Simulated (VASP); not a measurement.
# InAs, molecular dynamics at constant energy: which settings are enough?

InAs, F-43m (no. 216), 24 atoms in the cell. PBE, molecular dynamics; PAW potentials In, As (PBE set). VASP 6.6.1.

Wanted: spread of the conserved energy within 0.5 meV/atom; rise of the mean potential energy above the start within 2 meV/atom; mean pressure within 0.5 GPa.

Ensemble: NVE; Starting temperature (K): 2000.

POSCAR:
```
InAs
1.0
    0.0000000000      6.0360000000      6.0360000000
    6.0360000000      0.0000000000      6.0360000000
    9.0540000000      9.0540000000      0.0000000000
In As
12 12
Direct
    0.0000000000      0.0000000000      0.0000000000
    0.0000000000      0.0000000000      0.3333333333
    0.0000000000      0.0000000000      0.6666666667
    0.0000000000      0.5000000000      0.0000000000
    0.0000000000      0.5000000000      0.3333333333
    0.0000000000      0.5000000000      0.6666666667
    0.5000000000      0.0000000000      0.0000000000
    0.5000000000      0.0000000000      0.3333333333
    0.5000000000      0.0000000000      0.6666666667
    0.5000000000      0.5000000000      0.0000000000
    0.5000000000      0.5000000000      0.3333333333
    0.5000000000      0.5000000000      0.6666666667
    0.3750000000      0.3750000000      0.2500000000
    0.3750000000      0.3750000000      0.5833333333
    0.3750000000      0.3750000000      0.9166666667
    0.3750000000      0.8750000000      0.2500000000
    0.3750000000      0.8750000000      0.5833333333
    0.3750000000      0.8750000000      0.9166666667
    0.8750000000      0.3750000000      0.2500000000
    0.8750000000      0.3750000000      0.5833333333
    0.8750000000      0.3750000000      0.9166666667
    0.8750000000      0.8750000000      0.2500000000
    0.8750000000      0.8750000000      0.5833333333
    0.8750000000      0.8750000000      0.9166666667
```

The series start from Time step (fs): 2.25; Precision and projection: Accurate, reciprocal space; k mesh: 2 × 2 × 1, shifted; Electronic algorithm: Normal. Each series keeps the choices made before it, and each single choice may use up half of a tolerance.

## Time step (fs)

| Time step (fs) | Spread of the conserved energy (meV/atom) | Rise of the mean potential energy above the start (meV/atom) | Mean pressure (GPa) | Time (s) |
|---|---|---|---|---|
| 6.75 | 3.17 | 100.3 | 6.51 | 185 |
| 4.5 | 1.41 | 99.9 | 6.47 | 233 |
| 3.375 | 0.78 | 99.9 | 6.45 | 227 |
| 2.25 | 0.35 | 100.4 | 6.45 | 392 |
| 1.125 (reference) | 0.08 | 100.8 | 6.44 | 613 |

## Precision and projection

| Precision and projection | Spread of the conserved energy (meV/atom) | Rise of the mean potential energy above the start (meV/atom) | Mean pressure (GPa) | Time (s) |
|---|---|---|---|---|
| Accurate, reciprocal space | 0.08 | 100.8 | 6.44 | 613 |
| Accurate, Auto | 0.08 | 100.7 | 6.44 | 658 |
| Normal, Auto | 0.08 | 100.7 | 6.44 | 390 |
| Single, Auto | 0.08 | 100.8 | 6.44 | 494 |
| Low, On | 0.69 | 104.2 | 5.52 | 337 |

## k mesh

| k mesh | Spread of the conserved energy (meV/atom) | Rise of the mean potential energy above the start (meV/atom) | Mean pressure (GPa) | Time (s) |
|---|---|---|---|---|
| 1 × 1 × 1 | 0.06 | 90.6 | 11.00 | 246 |
| 2 × 2 × 1, shifted | 0.08 | 100.7 | 6.44 | 390 |
| 3 × 3 × 2, Γ-centred | 0.08 | 100.9 | 6.36 | 952 |
| 4 × 4 × 3, Γ-centred (reference) | 0.08 | 100.9 | 6.29 | 1724 |

## Electronic algorithm

| Electronic algorithm | Spread of the conserved energy (meV/atom) | Rise of the mean potential energy above the start (meV/atom) | Mean pressure (GPa) | Time (s) |
|---|---|---|---|---|
| Normal | 0.08 | 100.7 | 6.44 | 390 |
| Fast | 0.08 | 100.7 | 6.44 | 376 |
| VeryFast | 0.07 | 100.7 | 6.44 | 350 |
| All | 0.07 | 100.7 | 6.44 | 617 |

## Question

The rows run from the loosest to the tightest (no order: precision and projection, electronic algorithm). For each series: choose the loosest value from which every tighter one stays within half of the tolerance; where there is no order, keep the first row unless others stay within half of the tolerance and take at least 30 % less time, and then take the fastest.

## Answer

- Time step (fs): 1.125, the tightest run, since the next looser one is off by more than half of the tolerance (convergence isn't shown beyond it)
- Precision and projection: Normal, Auto
- k mesh: 2 × 2 × 1, shifted
- Electronic algorithm: Normal

## All choices together

| Input | Spread of the conserved energy (meV/atom) | Rise of the mean potential energy above the start (meV/atom) | Mean pressure (GPa) | Time (s) |
|---|---|---|---|---|
| default tags, one k point, 3 fs step (naive) | 0.42 | 85.8 | 10.95 | 62 |
| chosen settings | 0.08 | 100.7 | 6.44 | 390 |
| reference settings throughout | 0.08 | 101.0 | 6.29 | 2776 |

The chosen settings stay within the tolerance of the reference run, but the reference itself isn't shown to be converged in: Time step (fs).

## The input

INCAR:
```
ALGO = Normal
ANDERSEN_PROB = 0.0
EDIFF = 1E-5
ENCUT = 210
GGA = PE
IBRION = 0
ISIF = 2
ISMEAR = 0
ISYM = 0
KPAR = 2
LASPH = True
LCHARG = False
LREAL = Auto
LWAVE = False
MDALGO = 1
NCORE = 2
NELM = 60
NELMIN = 4
NSW = 80
POTIM = 1.125
PREC = Normal
RANDOM_SEED = 45489 0 0
SIGMA = 0.05
TEBEG = 2000
```

KPOINTS:
```
Automatic mesh
0
Monkhorst-Pack
  2 2 1
  0 0 0
```

Commands:
```
cat potpaw_PBE.64/In/POTCAR potpaw_PBE.64/As/POTCAR > POTCAR
mpirun -np 4 vasp_std > vasp.out
```

Limits: 90 fs of 24 atoms are too short for converged averages; so short a run can't show a slow drift of the energy.

The chosen input took VASP 6.6.1 390 s on 4 cores (Intel Xeon Platinum 8488C (Sapphire Rapids)), a shared host.

## An input that fails: time step far too long

It runs to its end, but against the unchanged starting input it is off by 8.79 meV/atom in the spread of the conserved energy, 0.5 meV/atom in the rise of the mean potential energy above the start, 0.11 GPa in the mean pressure.

Changes against the starting input:
```
- NSW = 40
- POTIM = 2.25
+ NSW = 8
+ POTIM = 11.25
```
